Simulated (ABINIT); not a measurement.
# BeSe (F-43m) in ABINIT: notebook, part 2 of 2

ABINIT 10.8.3 (patched build).

## (3) Band structure, PBE, spin-orbit coupling, no magnetisation

File run.abi:

```
# Datasets: ground state, then fixed potential
ndtset 2

# Pseudopotentials
pp_dirpath "./"
pseudos "Se.GGA_PBE-JTH.xml, Be.GGA_PBE-JTH.xml"

# Structure
acell 6.7747274576 6.7747274576 6.7747274576
rprim
     0.0000000000     0.7071067812     0.7071067812
     0.7071067812     0.0000000000     0.7071067812
     0.7071067812     0.7071067812     0.0000000000
ntypat 2
znucl 34 4
natom 2
typat 1 2
xcart
     7.1856835889     7.1856835889     7.1856835889
     0.0000000000     0.0000000000     0.0000000000

# Plane-wave basis
ecut 517.016339 eV
pawecutdg 38.0
pawxcdev 0

# Exchange and correlation
ixc 11

# Bands and occupations
occopt 3
tsmear 0.05 eV

# Spin
nspinor 2
nspden 1
pawspnorb 1

# SCF cycle
nstep 100

# Output
iomode 3
prtwf 0
prteig 0
prtebands 0
enunit 1
prtden1 1

# Dataset 1
kptopt1 4
ngkpt1 9 9 9
nshiftk1 1
shiftk1 0.0 0.0 0.0
nband1 18
tolvrs1 1.0e-9

# Dataset 2: bands along G-X-W-K-G-L-U-W-L-K
iscf2 -2
getden2 1
nband2 30
nbdbuf2 8
tolwfr2 1.0e-11
kptopt2 -9
ndivsm2 6
prteig2 1
kptbounds2
     0.0000000000     0.0000000000     0.0000000000
     0.5000000000     0.0000000000     0.5000000000
     0.5000000000     0.2500000000     0.7500000000
     0.3750000000     0.3750000000     0.7500000000
     0.0000000000     0.0000000000     0.0000000000
     0.5000000000     0.5000000000     0.5000000000
     0.6250000000     0.2500000000     0.6250000000
     0.5000000000     0.2500000000     0.7500000000
     0.5000000000     0.5000000000     0.5000000000
     0.3750000000     0.3750000000     0.7500000000
```

Potentials or basis: JTH PAW PBE v2.0.

Launch:

```console
> abinit run.abi > log 2>&1
```

run.abo:

```text
.Version 10.8.3 of ABINIT
 DATASET    1 : space group F2 3 (#196); Bravais cF (face-center cubic)
================================================================================
 Values of the parameters that define the memory need for DATASET  1.
     intxc =       0    ionmov =       0      iscf =      17    lmnmax =       8
     lnmax =       4     mgfft =      30  mpssoang =       2    mqgrid =    3001
     natom =       2  nloc_mem =       2    nspden =       1   nspinor =       2
    nsppol =       1      nsym =      12    n1xccc =       1    ntypat =       2
    occopt =       3   xclevel =       2
       mpw =         893          nfft =       27000          nkpt =          69
 PAW method is used; the additional fine FFT grid is defined by:
   mgfftf=        40    nfftf =     64000
================================================================================
================================================================================

 DATASET    2 : space group F2 3 (#196); Bravais cF (face-center cubic)
================================================================================
 Values of the parameters that define the memory need for DATASET  2.
     intxc =       0    ionmov =       0      iscf =      -2    lmnmax =       8
     lnmax =       4     mgfft =      30  mpssoang =       2    mqgrid =    3001
     natom =       2  nloc_mem =       2    nspden =       1   nspinor =       2
[... 1418 lines left out ...]
 kpt#   4, nband= 30, wtk=  1.00000, kpt=  0.0882  0.0000  0.0882 (reduced coord)
 -97.91476  -97.91476  -12.24356  -12.24356    0.96303    0.96303    1.35691    1.35691
[... 484 lines left out ...]
 -97.91468  -97.91468  -10.49557  -10.49554   -3.35014   -3.30009   -2.30793   -2.24350
  -0.39070   -0.38891    5.75082    5.76415    9.72782    9.78576   10.80610   10.80774
  10.99028   10.99900   13.03368   13.06139   14.67313   14.67374   18.30020   18.45659
  19.77040   19.78520   22.05716   22.05899   23.35667   23.36527
 kpt# 102, nband= 30, wtk=  1.00000, kpt=  0.3875  0.3875  0.7250 (reduced coord)
 -97.91469  -97.91469  -10.44447  -10.44444   -3.20280   -3.11479   -2.57483   -2.47211
  -0.51497   -0.51312    5.57566    5.58875    9.16886    9.21914   11.31493   11.31818
  11.67638   11.69676   12.94930   12.96851   14.72367   14.72407   18.34756   18.51735
  20.55679   20.59680   22.35536   22.35711   23.00272   23.00816
 kpt# 103, nband= 30, wtk=  1.00000, kpt=  0.3750  0.3750  0.7500 (reduced coord)
 -97.91468  -97.91468  -10.41521  -10.41518   -3.18452   -3.09177   -2.58679   -2.47904
  -0.61557   -0.61360    5.43025    5.44294    8.63386    8.67920   11.69872   11.70427
  12.14698   12.18702   13.10576   13.10729   14.96552   14.96584   18.27138   18.44302
  20.99754   21.05949   22.28680   22.28729   23.03053   23.03197

== END DATASET(S) ==============================================================
================================================================================

 -outvars: echo values of variables after computation  --------
            acell      6.7747274576E+00  6.7747274576E+00  6.7747274576E+00 Bohr
           etotal1    -2.4405653466E+01
            fcart1     3.9345978003E-28  5.6208540004E-29 -5.0587686004E-28
                      -3.9345978003E-28 -5.6208540004E-29  5.0587686004E-28
            rprim      0.0000000000E+00  7.0710678120E-01  7.0710678120E-01
                       7.0710678120E-01  0.0000000000E+00  7.0710678120E-01
                       7.0710678120E-01  7.0710678120E-01  0.0000000000E+00
           strten1    -1.8228762369E-04 -1.8228762369E-04 -1.8228762369E-04
                       0.0000000000E+00  0.0000000000E+00  0.0000000000E+00
           xangst      3.8024999974E+00  3.8024999974E+00  3.8024999974E+00
                      -9.3238133403E-11 -9.3238344484E-11 -9.3238133403E-11
             xred      7.4999999998E-01  7.4999999998E-01  7.4999999998E-01
                      -1.8390206025E-11 -1.8390122758E-11 -1.8390206025E-11
 Calculation completed.
```

Hardware: 1 thread of Arm Neoverse V1, shared host.

What came out:

| Quantity | Value |
| --- | --- |
| Free energy | -664.1117 eV |
| Pressure | 5.4 GPa |
| Band gap on the k mesh | 2.46 eV, indirect (least direct gap 4.56 eV) |
| Band gap along the path | 2.38 eV, indirect (least direct gap 4.56 eV) |
| Valence electrons inside the program's atomic spheres | Se 4.11; Be 2.57 |

Levels at the corners of the path, in eV from the valence-band top:
| point | band 7 | band 8 | band 9 | band 10 | band 11 | band 12 | band 13 | band 14 |
| --- | --- | --- | --- | --- | --- | --- | --- | --- |
| Γ | 0.00 | 0.00 | 0.00 | 0.00 | 4.56 | 4.56 | 4.85 | 4.85 |
| X | -3.05 | -3.05 | -2.86 | -2.86 | 2.38 | 2.38 | 4.03 | 4.03 |
| W | -4.29 | -4.10 | -3.64 | -3.63 | 6.05 | 6.05 | 7.19 | 7.19 |
| K | -4.46 | -4.35 | -2.49 | -2.49 | 3.56 | 3.57 | 6.76 | 6.81 |
| Γ | 0.00 | 0.00 | 0.00 | 0.00 | 4.56 | 4.56 | 4.85 | 4.85 |
| L | -1.41 | -1.41 | -1.16 | -1.16 | 4.35 | 4.35 | 5.82 | 5.82 |
| U | -4.46 | -4.35 | -2.49 | -2.49 | 3.56 | 3.57 | 6.76 | 6.81 |
| W | -4.29 | -4.10 | -3.64 | -3.63 | 6.05 | 6.05 | 7.19 | 7.19 |
| L | -1.41 | -1.41 | -1.16 | -1.16 | 4.35 | 4.35 | 5.82 | 5.82 |
| K | -4.46 | -4.35 | -2.49 | -2.49 | 3.56 | 3.57 | 6.76 | 6.81 |

Caveat: the mesh misses the band edges, which the band path finds closer together. As with any semilocal functional, this PBE gap is likely too small.

## (4) Equation of state, PBE

File run.abi:

```
# Datasets: one volume each
ndtset 7
getwfk -1
scalecart1 3*0.9795861087
scalecart2 3*0.9864848297
scalecart3 3*0.9932883884
scalecart4 3*1.0000000000
scalecart5 3*1.0066227096
scalecart6 3*1.0131594038
scalecart7 3*1.0196128224

# Pseudopotentials
pp_dirpath "./"
pseudos "Se.upf, Be.upf"

# Structure
acell 6.7747274576 6.7747274576 6.7747274576
rprim
     0.0000000000     0.7071067812     0.7071067812
     0.7071067812     0.0000000000     0.7071067812
     0.7071067812     0.7071067812     0.0000000000
ntypat 2
znucl 34 4
natom 2
typat 1 2
xred
     0.7500000000     0.7500000000     0.7500000000
     0.0000000000     0.0000000000     0.0000000000

# Plane-wave basis
ecut 1197.300995 eV

# k points
kptopt 1
ngkpt 7 7 7
nshiftk 1
shiftk 0.0 0.0 0.0

# Exchange and correlation
ixc 11

# Bands and occupations
nband 14
occopt 3
tsmear 0.05 eV

# SCF cycle
nstep 100
tolvrs 1.0e-10

# Output
iomode 3
prtwf 1
prtden 0
prteig 0
prtebands 0
enunit 2
```

Potentials or basis: PseudoDojo NC SR PBE v0.4.1 standard.

Launch:

```console
> abinit run.abi > log 2>&1
```

run.abo:

```text
.Version 10.8.3 of ABINIT
 DATASET    1 : space group F-4 3 m (#216); Bravais cF (face-center cubic)
================================================================================
 Values of the parameters that define the memory need for DATASET  1.
     intxc =       0    ionmov =       0      iscf =       7    lmnmax =       6
     lnmax =       6     mgfft =      40  mpssoang =       3    mqgrid =    3001
     natom =       2  nloc_mem =       1    nspden =       1   nspinor =       1
    nsppol =       1      nsym =      24    n1xccc =    2501    ntypat =       2
    occopt =       3   xclevel =       2
       mpw =        2898          nfft =       64000          nkpt =          20
================================================================================
================================================================================
[... 61 lines left out ...]
 DATASET    7 : space group F-4 3 m (#216); Bravais cF (face-center cubic)
================================================================================
 Values of the parameters that define the memory need for DATASET  7.
     intxc =       0    ionmov =       0      iscf =       7    lmnmax =       6
     lnmax =       6     mgfft =      45  mpssoang =       3    mqgrid =    3001
     natom =       2  nloc_mem =       1    nspden =       1   nspinor =       1
    nsppol =       1      nsym =      24    n1xccc =    2501    ntypat =       2
    occopt =       3   xclevel =       2
       mpw =        3267          nfft =       91125          nkpt =          20
================================================================================
================================================================================
[... 1245 lines left out ...]
           etotal2    -1.3524621968E+02
           etotal3    -1.3524751285E+02
           etotal4    -1.3524848974E+02
           etotal5    -1.3524917853E+02
           etotal6    -1.3524960474E+02
           etotal7    -1.3524979148E+02
            fcart1    -0.0000000000E+00 -0.0000000000E+00 -0.0000000000E+00
                      -0.0000000000E+00 -0.0000000000E+00 -0.0000000000E+00
            fcart2     3.6466314047E-27  3.6466314047E-27 -1.0939894214E-26
                      -3.6466314047E-27 -3.6466314047E-27  1.0939894214E-26
            fcart3     9.0535816125E-28  9.0535816125E-28 -2.7160744837E-27
                      -9.0535816125E-28 -9.0535816125E-28  2.7160744837E-27
            fcart4    -0.0000000000E+00 -0.0000000000E+00 -0.0000000000E+00
                      -0.0000000000E+00 -0.0000000000E+00 -0.0000000000E+00
            fcart5    -0.0000000000E+00 -0.0000000000E+00 -0.0000000000E+00
                      -0.0000000000E+00 -0.0000000000E+00 -0.0000000000E+00
[... 38 lines left out ...]
                       0.0000000000E+00  0.0000000000E+00  0.0000000000E+00
           xangst1     3.7248761759E+00  3.7248761759E+00  3.7248761759E+00
                       0.0000000000E+00  0.0000000000E+00  0.0000000000E+00
           xangst2     3.7511085625E+00  3.7511085625E+00  3.7511085625E+00
                       0.0000000000E+00  0.0000000000E+00  0.0000000000E+00
           xangst3     3.7769790944E+00  3.7769790944E+00  3.7769790944E+00
                       0.0000000000E+00  0.0000000000E+00  0.0000000000E+00
           xangst4     3.8024999975E+00  3.8024999975E+00  3.8024999975E+00
                       0.0000000000E+00  0.0000000000E+00  0.0000000000E+00
           xangst5     3.8276828508E+00  3.8276828508E+00  3.8276828508E+00
                       0.0000000000E+00  0.0000000000E+00  0.0000000000E+00
           xangst6     3.8525386304E+00  3.8525386304E+00  3.8525386304E+00
                       0.0000000000E+00  0.0000000000E+00  0.0000000000E+00
           xangst7     3.8770777546E+00  3.8770777546E+00  3.8770777546E+00
                       0.0000000000E+00  0.0000000000E+00  0.0000000000E+00
             xred      7.5000000000E-01  7.5000000000E-01  7.5000000000E-01
                       0.0000000000E+00  0.0000000000E+00  0.0000000000E+00
 Calculation completed.
```

What came out:

```
Equilibrium volume : 17.38 Å³/atom (rough: see the caveat)
Bulk modulus       : 75 GPa (rough)
```

Energy against volume, from the lowest point:
```csv
volume (Å³/atom),energy (meV/atom)
15.313,70.92
15.639,48.60
15.965,31.00
16.290,17.71
16.616,8.34
16.942,2.54
17.268,0.00
```

Caveat: pressures at fixed basis lie under the slope of the energies; the minimum lies near or beyond the end of the volumes run.

## (5) Overview

| task | potentials or basis | spin | k mesh | cutoff (eV) | fine-grid cutoff | gap on the mesh (eV) | pressure (GPa) |
| --- | --- | --- | --- | --- | --- | --- | --- |
| band structure | JTH PAW PBE v2.0 | off | 9 × 9 × 9 | 517 | 1034.03 eV | 2.61 | 5.4 |
| band structure | JTH PAW PBE v2.0 | SOC, no magnetisation | 9 × 9 × 9 | 517 | 1034.03 eV | 2.46 | 5.4 |
| equation of state | PseudoDojo NC SR PBE v0.4.1 standard | off | 7 × 7 × 7 | 1197 | - | - | - |

Alike in all rows: level PBE; cell as given; smearing fermi-dirac 0.05 eV.

Caveats: the mesh misses the band edges, which the band path finds closer together (some runs); pressures at fixed basis lie under the slope of the energies (some runs); the minimum lies near or beyond the end of the volumes run (some runs).

Absolute energies hang on the potentials; compare differences alone.
